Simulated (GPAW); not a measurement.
HgS, 2 atoms in the cell. The structure is cubic, space group F-43m (No. 216). The conventional cell has a = 5.852 Å, b = 5.852 Å, c = 5.852 Å, α = 90.00°, β = 90.00°, γ = 90.00°. Hg (site symmetry -43m) is surrounded by 4 S at 2.53 Å. S (site symmetry -43m) has 4 Hg at 2.53 Å as nearest neighbours. Measurements of this composition are mostly on another form, of space group No. 152.

```yaml
Program: GPAW 26.7.0
Task: RPA correlation energy
Functional: PBE
Potentials_or_basis: GPAW PAW data sets (gpaw-data 1.2.1), newer versions
Cutoff: 450 eV
Basis: pw
k_mesh: 3 × 3 × 3
Occupations: fermi-dirac, width 0.05 eV
Spin: no spin polarisation
Response_ecut: 250 eV
Kernel: RPA
Over_volumes: no
N_frequencies: 16
Maxiter: 150
Skip_gamma: yes
Response_ecuts: "[160.0, 200.0, 250] eV"
Data_set: S v3
```

Potentials or basis: GPAW PAW data sets (gpaw-data 1.2.1), newer versions, pw.

Launch:

```sh
$ OMP_NUM_THREADS=1 python run.py
```

Hardware: 1 thread of Arm Neoverse V1, on a shared host.

Question: Estimate the wall time of this run.

Answer: It took 2.9 min on 1 thread of Arm Neoverse V1 (shared host), peak memory 0.42 GiB. Counts: scf iterations 11.
